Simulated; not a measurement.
# TaRu: convergence with the PAW cutoff

Aim: hold TaRu and all else fixed and vary the PAW cutoff, to see how far energy and properties move.

Computed with an electronic-structure code (DFT, r2SCAN, PAW with the program's default frozen-core files, scalar-relativistic, unless a step's input says otherwise).

## 1. The system as given

The structure is tetragonal, space group P4/mmm (No. 123). The conventional cell has a = 3.041 Å, b = 3.041 Å, c = 3.410 Å, α = 90.00°, β = 90.00°, γ = 90.00°. Ta (site symmetry 4/mmm) is surrounded by 8 Ru at 2.74 Å and 4 Ta at 3.04 Å. Ru (site symmetry 4/mmm) is surrounded by 8 Ta at 2.74 Å and 4 Ru at 3.04 Å.

As a file:

```xyz
2
Lattice="3.0410 0.0000 0.0000 0.0000 3.0410 0.0000 0.0000 0.0000 3.4098" Properties=species:S:1:pos:R:3 pbc="T T T"
Ta    1.5205    1.5205    1.7049
Ru    0.0000    0.0000    0.0000
```

The cell is one relaxed in the Materials Project, used as it stands.

Atoms are numbered in the order of the input: Ta1, Ru2.

## 2. With PAW files, cutoff 150 eV

The input, input.yaml:

```yaml
crystal:
  lattice:
    - [3.0409624, 0.0, 0.0]
    - [0.0, 3.0409624, 0.0]
    - [0.0, 0.0, 3.40983489]
  atoms:
    - { symbol: Ta, position: [0.5, 0.5, 0.5] }
    - { symbol: Ru, position: [0.0, 0.0, 0.0] }
kpoints:
  mp_grid: { grid: [11, 11, 10] }
scf:
  occupations: { method: fermi_dirac, width: 0.05 }
hamiltonian:
  xc: r2scan
  pseudopotentials: { kind: paw }
output:
  forces: true
  stress: true
  eigenvalues: true
  efg: { contact_densities: true }
basis:
  ecutwfc: 150
```

Log, shortened:

```text
Warning: basis.ecutwfc = 150 eV is below the records' recommended 500 eV, and the density's cutoff is lower with it unless basis.ecutrho_ratio is high enough to keep the records' density cutoff: compare with a run at a higher cutoff
Ru, Ta: output.efg is read without spin–orbit coupling, which moves field gradients at and beside such atoms by some per cent and up to a factor of two; PAW files take it under magnetization.noncollinear and magnetization.spin_orbit
[...]
Pseudopotentials: kind: paw
Pseudopotential: Ta, paw, valence charge 13, recommended cutoff 500 eV (meta_gga)
Pseudopotential: Ru, paw, valence charge 16, recommended cutoff 500 eV (meta_gga)
Functional definition: r2SCAN
[...]
Crystal: 2 atoms, lattice volume = 31.532 Å³
Basis set: ecut = 150 eV, 139 PW (Γ), exchange–correlation on 60×60×60 points (64 copies of the dense FFT grid, shifted against one another)
Bands: 19, of which v1, the nominal top of the filled ones, is band 15 counted from 1 (14 counted from 0)
Symmetry: 16 space group operations
Space group: P4/mmm (ITA 123), of the structure as read, at distance tolerance 3.2e-5 Å
k-points: 126 of 1210
[...]
SCF iter   1: F=—  HF=-15792.396907 eV  |F-HF|=—  |Δ(HF+E_count)|=         —  Δρ=3.52e-1  dr2=4.12e1  dr2_τ=4.94e0  ethr=1.77e-3  ⟨swp⟩=4.4  Hψ=9510  notcnv=0
[...]
SCF iter  10: F=-15781.312203 eV  HF=-15781.312203 eV  |F-HF|=1.97e-8  |Δ(HF+E_count)|=   1.09e-8  Δρ=7.62e-6  dr2=2.52e-8  dr2_τ=2.23e-9  ethr=3.45e-10  ⟨swp⟩=3.2  Hψ=6465  notcnv=0
the search or the solves at the SCF's close seem to have found levels that the self-consistency loop had missed (the run counts 1). By its estimate they hold under 1e-12 electrons; where the run keeps them, the occupations were computed again with them
[...]
SCF converged after 10 iterations
Free energy (F): -15781.312203 eV
[...]
E sigma→0 (E₀):  -15781.298610 eV
Entropy (-TS):   -0.027185 eV (-13.592 meV/atom)
Fermi energy:    22.039903 eV
[...]
--- Forces (eV/Å), atoms counted from 1 ---
  atom   1  Ta     0.00000000     0.00000000     0.00000000
  atom   2  Ru    -0.00000000    -0.00000000     0.00000000
[...]
--- Stress (GPa, compression-positive) ---
      -64.827789       0.000000       0.000000
        0.000000     -64.827789       0.000000
        0.000000       0.000000     -67.652353
  P = ⅓ Tr σ = -65.7693 GPa (-657.693 kbar)
--- PAW observables at the nuclei: V_zz in 10²¹ V/m², potentials from the cell's mean, atoms counted from 1 ---
  atom   1  Ta V_zz =    +1.366214   η = 0.0000   by run symmetry: allowed
            electrostatic potential = -14493.902956 V   contact ρ = 8150814.174490 e/Å³
  atom   2  Ru V_zz =    +6.388955   η = 0.0000   by run symmetry: allowed
            electrostatic potential = -6777.786861 V   contact ρ = 719044.942755 e/Å³
--- Band table (eV; the first three rows and the last of 126) ---
  k-point 0: bands = ["-62.1040", "-50.8977", "-28.1974", "-26.6287", "-26.6287", "-15.4140", "-14.7408", "-14.7408", "12.6513", "15.2465", "16.3347", "18.6080", "18.6080", "19.7108", "23.4183", "23.9321", "25.8522", "25.8522", "25.9022"]
[...]
```

Run time: 3.5 s. Hardware: 1 thread, shared host.

In short: pressure -65.77 GPa; no gap; Vzz Ta1 1.37 (η = 0.00), Ru2 6.39 (η = 0.00) (10²¹ V/m²).

## 3. With PAW files, cutoff 200 eV

input.yaml: that of step 2 with these lines changed.

```diff
@@ -21,2 +21,2 @@
 basis:
-  ecutwfc: 150
+  ecutwfc: 200
```

Log, shortened:

```text
Warning: basis.ecutwfc = 200 eV is below the records' recommended 500 eV, and the density's cutoff is lower with it unless basis.ecutrho_ratio is high enough to keep the records' density cutoff: compare with a run at a higher cutoff
Ru, Ta: output.efg is read without spin–orbit coupling, which moves field gradients at and beside such atoms by some per cent and up to a factor of two; PAW files take it under magnetization.noncollinear and magnetization.spin_orbit
[...]
[... 4 set-up lines as earlier in the session ...]
[...]
Crystal: 2 atoms, lattice volume = 31.532 Å³
Basis set: ecut = 200 eV, 211 PW (Γ), exchange–correlation on 60×60×64 points (64 copies of the dense FFT grid, shifted against one another)
Bands: 19, of which v1, the nominal top of the filled ones, is band 15 counted from 1 (14 counted from 0)
[...]
Entropy (-TS):   -0.017256 eV (-8.628 meV/atom)
Fermi energy:    21.455543 eV
[...]
--- Forces (eV/Å), atoms counted from 1 ---
  atom   1  Ta     0.00000000    -0.00000000     0.00000000
  atom   2  Ru     0.00000000     0.00000000     0.00000000
[...]
--- Stress (GPa, compression-positive) ---
        2.573810       0.000000       0.000000
        0.000000       2.573810       0.000000
        0.000000       0.000000      -5.761507
  P = ⅓ Tr σ = -0.2046 GPa (-2.046 kbar)
--- PAW observables at the nuclei: V_zz in 10²¹ V/m², potentials from the cell's mean, atoms counted from 1 ---
  atom   1  Ta V_zz =    +1.120792   η = 0.0000   by run symmetry: allowed
            electrostatic potential = -14499.318270 V   contact ρ = 8150793.388672 e/Å³
  atom   2  Ru V_zz =    +1.510885   η = 0.0000   by run symmetry: allowed
            electrostatic potential = -6797.858258 V   contact ρ = 719000.977872 e/Å³
--- Band table (eV; the first three rows and the last of 126) ---
  k-point 0: bands = ["-55.6155", "-49.5410", "-24.0639", "-24.0235", "-24.0235", "-15.0085", "-14.8401", "-14.8401", "12.3482", "15.3896", "15.4254", "18.7674", "18.7674", "20.0586", "21.8576", "23.5017", "25.7744", "25.7744", "26.0615"]
[...]
```

It took 3.2 s on 1 thread, shared host.

In short: pressure -0.20 GPa; no gap; Vzz Ta1 1.12 (η = 0.00), Ru2 1.51 (η = 0.00) (10²¹ V/m²).

## 4. With PAW files, cutoff 250 eV

input.yaml: that of step 3 with these lines changed.

```diff
@@ -21,2 +21,2 @@
 basis:
-  ecutwfc: 200
+  ecutwfc: 250
```

Log, shortened:

```text
Warning: basis.ecutwfc = 250 eV is below the records' recommended 500 eV, and the density's cutoff is lower with it unless basis.ecutrho_ratio is high enough to keep the records' density cutoff: compare with a run at a higher cutoff
Ru, Ta: output.efg is read without spin–orbit coupling, which moves field gradients at and beside such atoms by some per cent and up to a factor of two; PAW files take it under magnetization.noncollinear and magnetization.spin_orbit
[...]
[... 4 set-up lines as earlier in the session ...]
[...]
Crystal: 2 atoms, lattice volume = 31.532 Å³
Basis set: ecut = 250 eV, 277 PW (Γ), exchange–correlation on 64×64×72 points (64 copies of the dense FFT grid, shifted against one another)
Bands: 19, of which v1, the nominal top of the filled ones, is band 15 counted from 1 (14 counted from 0)
[...]
Entropy (-TS):   -0.017687 eV (-8.844 meV/atom)
Fermi energy:    21.402776 eV
[...]
--- Forces (eV/Å), atoms counted from 1 ---
  atom   1  Ta    -0.00000000     0.00000000     0.00000000
  atom   2  Ru    -0.00000000     0.00000000     0.00000000
[...]
--- Stress (GPa, compression-positive) ---
       -0.827396       0.000000       0.000000
        0.000000      -0.827396       0.000000
        0.000000       0.000000      -0.677805
  P = ⅓ Tr σ = -0.7775 GPa (-7.775 kbar)
--- PAW observables at the nuclei: V_zz in 10²¹ V/m², potentials from the cell's mean, atoms counted from 1 ---
  atom   1  Ta V_zz =    +2.363636   η = 0.0000   by run symmetry: allowed
            electrostatic potential = -14501.124739 V   contact ρ = 8150800.032989 e/Å³
  atom   2  Ru V_zz =    +2.738849   η = 0.0000   by run symmetry: allowed
            electrostatic potential = -6803.678868 V   contact ρ = 718999.211653 e/Å³
--- Band table (eV; the first three rows and the last of 126) ---
  k-point 0: bands = ["-54.0798", "-49.0044", "-23.1905", "-23.1279", "-23.1279", "-14.7429", "-14.5825", "-14.5825", "12.2869", "15.2644", "15.5644", "18.8954", "18.8954", "19.7969", "21.8953", "23.3621", "25.9943", "26.0490", "26.0490"]
[...]
```

It took 3.5 s on 1 thread, shared host.

This run gives: pressure -0.78 GPa; no gap; Vzz Ta1 2.36 (η = 0.00), Ru2 2.74 (η = 0.00) (10²¹ V/m²).

## 5. With PAW files, cutoff 600 eV

input.yaml: that of step 4 with these lines changed.

```diff
@@ -21,2 +21,2 @@
 basis:
-  ecutwfc: 250
+  ecutwfc: 600
```

Log, shortened:

```text
Ru, Ta: output.efg is read without spin–orbit coupling, which moves field gradients at and beside such atoms by some per cent and up to a factor of two; PAW files take it under magnetization.noncollinear and magnetization.spin_orbit
[...]
[... 4 set-up lines as earlier in the session ...]
[...]
Crystal: 2 atoms, lattice volume = 31.532 Å³
Basis set: ecut = 600 eV, 1037 PW (Γ), exchange–correlation on 100×100×120 points (64 copies of the dense FFT grid, shifted against one another)
Bands: 19, of which v1, the nominal top of the filled ones, is band 15 counted from 1 (14 counted from 0)
[... 2 set-up lines as earlier in the session ...]
[...]
  atom   1  Ta     0.00000000     0.00000000     0.00000000
  atom   2  Ru    -0.00000000     0.00000000     0.00000000
[...]
--- Stress (GPa, compression-positive) ---
       -0.267662       0.000000       0.000000
        0.000000      -0.267662       0.000000
        0.000000       0.000000      -0.818249
  P = ⅓ Tr σ = -0.4512 GPa (-4.512 kbar)
--- PAW observables at the nuclei: V_zz in 10²¹ V/m², potentials from the cell's mean, atoms counted from 1 ---
  atom   1  Ta V_zz =    +2.391807   η = 0.0000   by run symmetry: allowed
            electrostatic potential = -14501.376987 V   contact ρ = 8150799.417188 e/Å³
  atom   2  Ru V_zz =    +2.352935   η = 0.0000   by run symmetry: allowed
            electrostatic potential = -6805.255614 V   contact ρ = 718999.758190 e/Å³
--- Band table (eV; the first three rows and the last of 126) ---
  k-point 0: bands = ["-53.7338", "-48.9369", "-22.9511", "-22.9003", "-22.9003", "-14.6997", "-14.5411", "-14.5411", "12.2924", "15.2808", "15.5433", "18.8989", "18.8989", "19.8436", "21.8801", "23.4006", "25.9519", "26.0066", "26.0066"]
[...]
```

It took 7.1 s on 1 thread, shared host.

This run gives: pressure -0.45 GPa; no gap; Vzz Ta1 2.39 (η = 0.00), Ru2 2.35 (η = 0.00) (10²¹ V/m²).

## 6. With PAW files, cutoff 800 eV

input.yaml: that of step 5 with these lines changed.

```diff
@@ -21,2 +21,2 @@
 basis:
-  ecutwfc: 600
+  ecutwfc: 800
```

Log, shortened:

```text
Ru, Ta: output.efg is read without spin–orbit coupling, which moves field gradients at and beside such atoms by some per cent and up to a factor of two; PAW files take it under magnetization.noncollinear and magnetization.spin_orbit
[...]
[... 4 set-up lines as earlier in the session ...]
[...]
Crystal: 2 atoms, lattice volume = 31.532 Å³
Basis set: ecut = 800 eV, 1635 PW (Γ), exchange–correlation on 120×120×128 points (64 copies of the dense FFT grid, shifted against one another)
Bands: 19, of which v1, the nominal top of the filled ones, is band 15 counted from 1 (14 counted from 0)
[... 2 set-up lines as earlier in the session ...]
[...]
  atom   1  Ta     0.00000000     0.00000000     0.00000000
  atom   2  Ru    -0.00000000     0.00000000     0.00000000
[...]
--- Stress (GPa, compression-positive) ---
       -0.292680       0.000000       0.000000
        0.000000      -0.292680       0.000000
        0.000000       0.000000      -0.843860
  P = ⅓ Tr σ = -0.4764 GPa (-4.764 kbar)
--- PAW observables at the nuclei: V_zz in 10²¹ V/m², potentials from the cell's mean, atoms counted from 1 ---
  atom   1  Ta V_zz =    +2.398680   η = 0.0000   by run symmetry: allowed
            electrostatic potential = -14501.366912 V   contact ρ = 8150799.443136 e/Å³
  atom   2  Ru V_zz =    +2.344366   η = 0.0000   by run symmetry: allowed
            electrostatic potential = -6805.248406 V   contact ρ = 718999.756407 e/Å³
--- Band table (eV; the first three rows and the last of 126) ---
  k-point 0: bands = ["-53.7345", "-48.9372", "-22.9518", "-22.9010", "-22.9010", "-14.6997", "-14.5409", "-14.5409", "12.2913", "15.2802", "15.5429", "18.8988", "18.8988", "19.8435", "21.8799", "23.4004", "25.9522", "26.0069", "26.0069"]
[...]
```

Wall time 10 s (1 thread, shared host).

Result: pressure -0.48 GPa; no gap; Vzz Ta1 2.40 (η = 0.00), Ru2 2.34 (η = 0.00) (10²¹ V/m²).

## 7. All runs together

```
cutoff (eV)  energy from the last row (meV/atom)  pressure (GPa)  Vzz Ta1 (10²¹ V/m²)  Vzz Ru2 (10²¹ V/m²)  SCF cycles, all passes   time
        150                             27215.24          -65.77                 1.37                 6.39                      10  3.5 s
        200                              5258.39           -0.20                 1.12                 1.51                       8  3.2 s
        250                               779.47           -0.78                 2.36                 2.74                       8  3.5 s
        600                                 1.69           -0.45                 2.39                 2.35                       7  7.1 s
        800                                 0.00           -0.48                 2.40                 2.34                       8   10 s
```

Energies are those extrapolated to zero smearing.

## 8. Results

```
                             quantity                       value
energy error of the loosest run (PAW)            27215.2 meV/atom
               within 1 meV/atom from  no run before the tightest
    pressure, lowest to highest (PAW)         -65.77 to -0.20 GPa
```

In words: At the loosest setting in the table the energy misses the tightest run by 27215.2 meV/atom; even the run before the tightest is more than 1 meV/atom away, so the sweep hasn't shown convergence. The energy falls at every step, as a growing basis should make it. The pressure spans 65.56 GPa (PAW). The tightest run took 10 s against 3.5 s for the loosest. Spin-orbit coupling is left out, though the cell holds Ta; in elements this heavy it can shift bands and gaps by tenths of an eV.
